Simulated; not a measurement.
All cells below were computed with PBE (plane-wave PAW, no spin polarisation, atoms fixed as given).

**Question.** Rank them by the largest positive Bader charge, smallest first.
A.
BaGaSnH (420 eV, 9×9×6 mesh on the cell that ran, as a rule the primitive one, fermi-dirac 0.1 eV)
```cif
data_structure
_symmetry_space_group_name_H-M 'P3m1'
_symmetry_Int_Tables_number 156
_cell_length_a 4.5576
_cell_length_b 4.5576
_cell_length_c 5.3858
_cell_angle_alpha 90.000
_cell_angle_beta 90.000
_cell_angle_gamma 120.000
_cell_volume 96.88
loop_
_atom_site_label
_atom_site_type_symbol
_atom_site_symmetry_multiplicity
_atom_site_Wyckoff_symbol
_atom_site_fract_x
_atom_site_fract_y
_atom_site_fract_z
_atom_site_occupancy
Ga1 Ga 1 a 0.00000 0.00000 0.58770 1
H1 H 1 a 0.00000 0.00000 0.90920 1
Sn1 Sn 1 c 0.66667 0.33333 0.45940 1
Ba1 Ba 1 b 0.33333 0.66667 0.00000 1
```
B.
NaLuS2 (420 eV, 5×6×3 mesh on the cell that ran, as a rule the primitive one, methfessel-paxton 0.2889 eV)
```
CELL_PARAMETERS angstrom
3.90996 -0.00357 -0.07807
-1.95807 3.41935 0.05387
-0.13070 -2.24925 6.72686
ATOMIC_POSITIONS crystal
Lu 0.53950 0.03297 0.51519
Na 0.97558 0.97906 0.99390
S 0.26332 0.50373 0.73112
S 0.74834 0.52063 0.27174
```
C.
AlAgS2 (420 eV, 8×8×4 mesh on the cell that ran, as a rule the primitive one, fermi-dirac 0.0228 eV)
```cif
data_structure
_symmetry_space_group_name_H-M 'P3m1'
_symmetry_Int_Tables_number 156
_cell_length_a 3.5356
_cell_length_b 3.5356
_cell_length_c 6.9096
_cell_angle_alpha 90.000
_cell_angle_beta 90.000
_cell_angle_gamma 120.000
_cell_volume 74.80
loop_
_atom_site_label
_atom_site_type_symbol
_atom_site_symmetry_multiplicity
_atom_site_Wyckoff_symbol
_atom_site_fract_x
_atom_site_fract_y
_atom_site_fract_z
_atom_site_occupancy
Ag1 Ag 1 b 0.33333 0.66667 0.54500 1
Al1 Al 1 a 0.00000 0.00000 0.00000 1
S1 S 1 b 0.33333 0.66667 0.18600 1
S2 S 1 c 0.66667 0.33333 0.81400 1
```

**Answer.** A (+1.24 e), B (+1.92 e), C (+2.28 e).

Origins: BaGaSnH, a database entry at a rescaled volume; AlAgS2, a database entry at a rescaled volume; NaLuS2, a strained cell with displaced atoms. Caveats for one or more cells: no spin-orbit coupling, which can shift this gap by tenths of an eV; the gap is not wide against the smearing; an odd or shifted mesh can miss the band edges, so this level's true gap may be smaller; wide smearing.

Cost: 3 timed runs behind this (inputs of 4 atoms) took 16 to 49 s of wall time each, on 1 to 2 threads (processor not recorded). The program was a development build.
